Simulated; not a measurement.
# Se: a listed cell, distorted in several ways, part 2 of 2

A set of self-consistent runs on Se under random distortions, swapped elements, other functionals, to map its energy surface near the listed cell.

DFT PBEsol, scalar-relativistic, plane waves, PAW. The steps go on from the part before.

### 5 Substitution of an element, cell strained: Se → Te

File input.yaml:

```yaml
crystal:
  lattice:
    - [4.8318713074, 0.0, 0.0]
    - [-2.4159356537, 4.1845233, 0.0]
    - [0.0, 0.0, 5.4911994739]
  atoms:
    - { symbol: Te, position: [0.217, 0.0, 0.1666666667] }
    - { symbol: Te, position: [0.0, 0.217, 0.8333333333] }
    - { symbol: Te, position: [0.783, 0.783, 0.5] }
basis:
  ecutwfc: 420
kpoints:
  mp_grid: { grid: [9, 9, 6] }
hamiltonian:
  xc: pbesol
scf:
  occupations: { method: gaussian, width: 0.02 }
output:
  forces: true
  stress: true
  eigenvalues: true
```

What it wrote:

```text
Warning: RAYON_NUM_THREADS=1 ignored (pool sized by the plan → 1); use --threads N
Engine: dft, x86_64-unknown-linux-gnu
Pseudopotentials: kind: paw
Pseudopotential: Te, paw, valence charge 16, recommended cutoff 420 eV (normal), Te.paw
Functional definition: PBEsol
  exchange = pbesol_x
  correlation = pbesol_c
Crystal: 3 atoms, lattice volume = 111.027 Å³
Basis set: ecut = 420 eV, 2131 PW (Γ), exchange–correlation on 72×72×80 points (8 copies of the dense FFT grid, shifted against one another)
Bands: 29, of which v1, the nominal top of the filled ones, is band 24 counted from 1 (23 counted from 0)
Symmetry: 6 space group operations
Space group: P3221 (ITA 154), of the structure as read, at distance tolerance 4.8e-5 Å
k-points: 62 of 486 (time reversal used)
Non-local potential: Te, projectors of the file, l = 0: 2, l = 1: 2, l = 2: 2, l = 3: 2
PAW form: soft (Blöchl's): semilocal exchange-correlation on the pseudo side does not see the compensation charge
PAW frozen core: Te, regenerated for the run's functional, and the local potential with it (the file was generated under x = pbe(κ = 0.804, μ = 0.2195149727645171), c = pbe(β = 0.06672455060314922))
PAW one-centre angular grid: Te, 590 points (default); XC on 64 Gauss nodes
Initial density: superposition of atomic densities (neutral atoms: chi_scale 0, normalization atom), corrected by the library's trained network
Initial wavefunctions: pseudopotential atomic-orbital guess
Functional: x = pbesol(κ = 0.804, μ = 0.12345679012345678), c = pbesol(β = 0.046)
SCF iter   1: F=—  HF=-20703.633183 eV  |F-HF|=—  |Δ(HF+E_count)|=         —  Δρ=1.96e-3  dr2=2.64e-3  ethr=1.77e-3  ⟨swp⟩=7.6  Hψ=8759  notcnv=0
preconditioner: auto → Resta (q_TF=auto, 2.372 Å⁻¹)  ε∞=3.7  [insulator: Δε(μ)=0.815 eV  Ē_g=9.151 eV  σ=0.020 eV  W_gap=1.00  n_scr=22 (ndim 8)  ℏωp=15.0 eV  f_vac=0.077  D(μ)=0.00/eV (n_scr^D=0)  ε∞_Penn≈3.7]
SCF iter   2: F=—  HF=-20703.633453 eV  |F-HF|=—  |Δ(HF+E_count)|=   2.69e-4  Δρ=1.21e-3  dr2=1.24e-3  ethr=5.49e-6  ⟨swp⟩=2.5  Hψ=4202  notcnv=0  defer=62
SCF iter   3: F=—  HF=-20703.634072 eV  |F-HF|=—  |Δ(HF+E_count)|=   6.19e-4  Δρ=3.40e-4  dr2=1.72e-4  ethr=2.59e-6  ⟨swp⟩=2.0  Hψ=3474  notcnv=0
automatic band count: iteration 3 solves 28 bands in place of 29: the levels show a gap, and the empty bands left out lie too high to hold charge; the band table lists the bands solved (type scf.n_extra_bands for more)
SCF iter   4: F=—  HF=-20703.634002 eV  |F-HF|=—  |Δ(HF+E_count)|=   6.94e-5  Δρ=1.16e-4  dr2=2.20e-5  ethr=3.58e-7  ⟨swp⟩=2.0  Hψ=3224  notcnv=0
SCF iter   5: F=—  HF=-20703.634032 eV  |F-HF|=—  |Δ(HF+E_count)|=   2.92e-5  Δρ=4.36e-5  dr2=3.40e-6  ethr=4.59e-8  ⟨swp⟩=2.0  Hψ=2247  notcnv=0
SCF iter   6: F=—  HF=-20703.634033 eV  |F-HF|=—  |Δ(HF+E_count)|=   1.01e-6  Δρ=1.07e-5  dr2=1.10e-7  ethr=7.09e-9  ⟨swp⟩=2.0  Hψ=3222  notcnv=0
SCF iter   7: F=-20703.634033 eV  HF=-20703.634033 eV  |F-HF|=1.30e-8  |Δ(HF+E_count)|=   5.28e-8  Δρ=3.96e-6  dr2=1.79e-8  ethr=2.08e-10  ⟨swp⟩=6.5  Hψ=7113  notcnv=0
SCF 1 converged in 7 iterations: F = -20703.634033 eV  dr2 = 1.79e-8
SCF converged after 7 iterations
Free energy (F): -20703.634033 eV
Harris-Foulkes:  -20703.634033 eV  (|F-HF|=1.30e-8)
Internal energy: -20703.634033 eV  (E = F + TS)
E sigma→0 (E₀):  -20703.634033 eV
Fermi energy:    7.898688 eV
--- Per-component energies (eV) ---
  E_band       = -859.369487
  E_kinetic    = 547.135148
  E_local      = -4453.603406  (includes V_loc(G=0)·N_el)
  E_nonlocal   = -922.628050
  E_hartree    = 2712.257264
  E_xc         = -371.650646
  E_vxc        = -314.354754  (∫ρ·V_xc dr)
  E_paw        = -13754.137395  (= ΣΔE_a)
  E_vpaw       = -1140.437170  (= ΣTr[D̂ρ^β])
  E_aug_tail   = -0.000533  (compensation charges beyond the density's cutoff)
  E_ewald      = -4462.130861
  E_core_change = 1.124446  (= ΣΔE_core)
  E_smearing   = -0.000000  (= −TS)
  E_closure    = 0.000000  (closes the sum)
  Σ components = -20703.634033   (vs F -20703.634033, Δ=0.00e0)
--- Forces (eV/Å), atoms counted from 1 ---
  atom   1  Te     2.83399580    -0.00000000     0.00000000
  atom   2  Te    -1.41699790     2.45431236    -0.00000000
  atom   3  Te    -1.41699790    -2.45431236    -0.00000000
  max |Σ_I F_I| component: 2.31e-17 eV/Å
--- Stress (GPa, compression-positive) ---
        5.660771      -0.000000       0.000000
        0.000000       5.660771      -0.000000
        0.000000       0.000000      12.027798
  P = ⅓ Tr σ = 7.7831 GPa (77.831 kbar)
--- Band table (eV; the first three rows and the last of 62) ---
  k-point 0: bands = ["-29.9371", "-29.9371", "-29.8075", "-29.7689", "-29.7689", "-29.6050", "-29.6027", "-29.5868", "-29.5868", "-29.5414", "-29.5276", "-29.5276", "-29.5206", "-29.4516", "-29.4516", "-6.8279", "-2.8553", "-2.8553", "3.8363", "3.8363", "3.8760", "5.2675", "5.2675", "6.9312", "9.2315", "9.2315", "9.4373", "12.2360"]
  k-point 1: bands = ["-29.9642", "-29.9034", "-29.8097", "-29.7839", "-29.7504", "-29.6366", "-29.5955", "-29.5882", "-29.5760", "-29.5340", "-29.5334", "-29.5232", "-29.5167", "-29.4574", "-29.4489", "-6.7044", "-3.9476", "-1.7521", "3.4380", "3.9390", "4.0327", "5.3662", "5.4715", "6.7174", "8.9565", "8.9911", "9.2153", "12.6677"]
  k-point 2: bands = ["-29.9814", "-29.8678", "-29.8183", "-29.7937", "-29.7297", "-29.6732", "-29.5992", "-29.5904", "-29.5656", "-29.5399", "-29.5241", "-29.5207", "-29.5019", "-29.4676", "-29.4479", "-6.3373", "-4.9291", "-0.8137", "2.9111", "4.0863", "4.1544", "5.5786", "5.9057", "6.2539", "8.5984", "8.6134", "8.8268", "12.2162"]
  k-point 61: bands = ["-29.9873", "-29.8360", "-29.8360", "-29.7964", "-29.7045", "-29.7045", "-29.5972", "-29.5972", "-29.5602", "-29.5451", "-29.5200", "-29.5200", "-29.4866", "-29.4866", "-29.4432", "-5.3949", "-5.3949", "-1.5215", "1.9015", "2.7693", "2.7693", "6.2673", "7.2447", "7.2447", "8.3118", "10.0314", "10.0314", "12.4382"]
```

Wall time 8.8 s (1 thread of an x86-64 CPU, shared host); peak memory 0.47 GiB.

### 6 Random moves and strain, cell strained

The change: strain xx, yy, zz, yz, xz, xy = +2.2, +1.8, +2.5, +0.7, +1.0, +0.2 %; atoms moved by 0.25 Å root mean square, at most 0.31 Å.

File input.yaml:

```yaml
crystal:
  lattice:
    - [4.4513318241, 0.008187719, 0.0435516968]
    - [-2.2185751394, 3.8348429086, 0.0064740916]
    - [0.0494945, 0.0370713805, 5.073879173]
  atoms:
    - { symbol: Se, position: [0.2382801008, -0.0303232963, 0.2134961124] }
    - { symbol: Se, position: [-0.0034754066, 0.2214012129, 0.8385824014] }
    - { symbol: Se, position: [0.7651953058, 0.8089220834, 0.4479235067] }
basis:
  ecutwfc: 420
kpoints:
  mp_grid: { grid: [9, 9, 6] }
hamiltonian:
  xc: pbesol
scf:
  occupations: { method: gaussian, width: 0.02 }
output:
  forces: true
  stress: true
  eigenvalues: true
```

What it wrote:

```text
Warning: RAYON_NUM_THREADS=1 ignored (pool sized by the plan → 1); use --threads N
[... 6 set-up lines as earlier in the session ...]
Crystal: 3 atoms, lattice volume = 86.691 Å³
Basis set: ecut = 420 eV, 1703 PW (Γ), exchange–correlation on 60×60×72 points (8 copies of the dense FFT grid, shifted against one another)
Bands: 29, of which v1, the nominal top of the filled ones, is band 24 counted from 1 (23 counted from 0)
[... 1 set-up line as earlier in the session ...]
Space group: P1 (ITA 1), of the structure as read, at distance tolerance 4.4e-5 Å
k-points: 244 of 486 (time reversal used)
[... 7 set-up lines as earlier in the session ...]
SCF iter   1: F=—  HF=-16271.743837 eV  |F-HF|=—  |Δ(HF+E_count)|=         —  Δρ=2.78e-3  dr2=7.30e-3  ethr=1.77e-3  ⟨swp⟩=6.3  Hψ=31059  notcnv=0
preconditioner: auto → Resta (q_TF=auto, 2.472 Å⁻¹)  ε∞=3.8  [insulator: Δε(μ)=0.030 eV  Ē_g=10.087 eV  σ=0.020 eV  W_gap=0.70  n_scr=20 (ndim 8)  ℏωp=16.9 eV  f_vac=0.114  D(μ)=0.67/eV (n_scr^D=0)  ε∞_Penn≈3.8]
SCF iter   2: F=—  HF=-16271.742411 eV  |F-HF|=—  |Δ(HF+E_count)|=   1.43e-3  Δρ=1.56e-3  dr2=2.35e-3  ethr=1.52e-5  ⟨swp⟩=3.0  Hψ=14593  notcnv=0  defer=236
SCF iter   3: F=—  HF=-16271.742548 eV  |F-HF|=—  |Δ(HF+E_count)|=   1.37e-4  Δρ=5.24e-4  dr2=4.54e-4  ethr=4.90e-6  ⟨swp⟩=2.0  Hψ=9783  notcnv=0  defer=236
SCF iter   4: F=—  HF=-16271.742523 eV  |F-HF|=—  |Δ(HF+E_count)|=   2.54e-5  Δρ=2.09e-4  dr2=7.12e-5  ethr=9.46e-7  ⟨swp⟩=2.0  Hψ=10302  notcnv=0  defer=236
SCF iter   5: F=—  HF=-16271.742543 eV  |F-HF|=—  |Δ(HF+E_count)|=   2.03e-5  Δρ=7.89e-5  dr2=7.13e-6  ethr=1.48e-7  ⟨swp⟩=2.0  Hψ=8301  notcnv=0  defer=236
SCF iter   6: F=—  HF=-16271.742551 eV  |F-HF|=—  |Δ(HF+E_count)|=   8.00e-6  Δρ=1.93e-5  dr2=3.99e-7  ethr=1.48e-8  ⟨swp⟩=2.0  Hψ=9038  notcnv=0  defer=236
SCF iter   7: F=—  HF=-16271.742552 eV  |F-HF|=—  |Δ(HF+E_count)|=   6.36e-7  Δρ=8.79e-6  dr2=1.18e-7  ethr=2.08e-10  ⟨swp⟩=8.6  Hψ=33935  notcnv=0
SCF iter   8: F=-16271.742552 eV  HF=-16271.742552 eV  |F-HF|=3.52e-9  |Δ(HF+E_count)|=   3.07e-9  Δρ=3.15e-6  dr2=1.13e-8  ethr=2.08e-10  ⟨swp⟩=4.5  Hψ=26323  notcnv=0
SCF 1 converged in 8 iterations: F = -16271.742552 eV  dr2 = 1.13e-8
SCF converged after 8 iterations
Free energy (F): -16271.742552 eV
Harris-Foulkes:  -16271.742552 eV  (|F-HF|=3.52e-9)
Internal energy: -16271.742425 eV  (E = F + TS)
E sigma→0 (E₀):  -16271.742488 eV
Entropy (-TS):   -0.000127 eV (-0.042 meV/atom)
Fermi energy:    6.220506 eV
--- Per-component energies (eV) ---
  E_band       = -1266.498230
  E_kinetic    = 349.996942
  E_local      = -7944.588365  (includes V_loc(G=0)·N_el)
  E_nonlocal   = -1774.050094
  E_hartree    = 3871.516277
  E_xc         = -306.815101
  E_vxc        = -289.961358  (∫ρ·V_xc dr)
  E_paw        = -5605.606782  (= ΣΔE_a)
  E_vpaw       = 649.074104  (= ΣTr[D̂ρ^β])
  E_aug_tail   = -0.001792  (compensation charges beyond the density's cutoff)
  E_ewald      = -4865.218862
  E_core_change = 3.025351  (= ΣΔE_core)
  E_smearing   = -0.000127  (= −TS)
  E_closure    = -0.000000  (closes the sum)
  Σ components = -16271.742552   (vs F -16271.742552, Δ=0.00e0)
--- Forces (eV/Å), atoms counted from 1 ---
  atom   1  Se     0.86614146     0.84549168    -2.40314243
  atom   2  Se     0.19272446    -0.46050360    -0.38458263
  atom   3  Se    -1.05886441    -0.38499172     2.78773088
  max |Σ_I F_I| component: 5.83e-6 eV/Å
--- Stress (GPa, compression-positive) ---
        2.142132       2.331626      -6.301116
        2.331625      -2.702994      -3.665866
       -6.301114      -3.665865      -1.961503
  P = ⅓ Tr σ = -0.8408 GPa (-8.408 kbar)
--- Band table (eV; the first three rows and the last of 244) ---
  k-point 0: bands = ["-42.5397", "-42.4952", "-42.3961", "-42.3746", "-42.3490", "-42.3161", "-42.2804", "-42.1990", "-42.1890", "-42.1305", "-41.7974", "-41.7935", "-41.6084", "-41.5559", "-41.5082", "-9.8460", "-5.9147", "-4.8755", "1.1980", "1.9649", "3.1621", "3.9313", "4.4834", "5.7723", "6.7008", "7.5613", "8.8995", "11.7213", "11.9942"]
  k-point 1: bands = ["-42.5397", "-42.4952", "-42.3961", "-42.3745", "-42.3490", "-42.3161", "-42.2804", "-42.1990", "-42.1890", "-42.1305", "-41.7973", "-41.7935", "-41.6084", "-41.5559", "-41.5082", "-9.7797", "-6.3617", "-4.4532", "1.1875", "2.0390", "3.1271", "4.0006", "4.5546", "5.6248", "6.5240", "7.4095", "8.7389", "12.0929", "12.2138"]
  k-point 2: bands = ["-42.5397", "-42.4952", "-42.3961", "-42.3745", "-42.3490", "-42.3161", "-42.2804", "-42.1990", "-42.1890", "-42.1305", "-41.7973", "-41.7935", "-41.6084", "-41.5559", "-41.5082", "-9.6262", "-6.9524", "-3.9288", "1.1620", "2.1994", "3.0574", "4.1524", "4.6751", "5.3455", "6.2008", "7.1672", "8.5329", "12.0782", "12.6605"]
  k-point 243: bands = ["-42.5400", "-42.4954", "-42.3967", "-42.3733", "-42.3494", "-42.3153", "-42.2810", "-42.1990", "-42.1890", "-42.1302", "-41.7973", "-41.7935", "-41.6084", "-41.5559", "-41.5082", "-9.2731", "-6.4629", "-5.3196", "0.8400", "1.6172", "2.5848", "4.1302", "4.5158", "5.2243", "7.4722", "8.0957", "10.2241", "11.6825", "12.2162"]
```

It took 31 s on 1 thread of an x86-64 CPU, shared host; peak memory 0.71 GiB.

### 7 Results

What follows sums up all 2 parts.

| step | case | energy (meV/atom) | pressure (GPa) | largest force (eV/Å) | gap on the mesh (eV) |
| --- | --- | --- | --- | --- | --- |
| 2 | functional and cell changed: PBE | n/a | 6.1 | 1.07 | 0.65 |
| 3 | random moves and strain, cell strained | +0.0 | -2.8 | 1.16 | 0.48 |
| 5 | substitution of an element, cell strained: Se → Te | n/a | 7.8 | 2.83 | 0.83 |
| 6 | random moves and strain, cell strained | +182.0 | -0.8 | 3.01 | 0.00 |

Energies are counted from step 3, with the smearing taken to zero. Other atoms or functionals have another zero of energy (n/a). A gap of 0.00 means none on the mesh at this level.

What this shows: Among the distorted cells of the listed formula and level the largest force, 3.01 eV/Å, acts on Se3 in step 6. Among the distorted cells of the listed formula and level the gap runs from none (metal) to 0.48 eV. Spin-orbit coupling is left out, which matters for the bands of Te. The final runs have no spin polarisation, so no magnetic state was tried and one may lie lower.

The gaps are Kohn-Sham values of a semilocal functional, not quasiparticle or optical gaps. Such gaps usually fall short of the measured ones; spin-orbit coupling, left out here, narrows gaps with Te, so the two errors partly cancel.
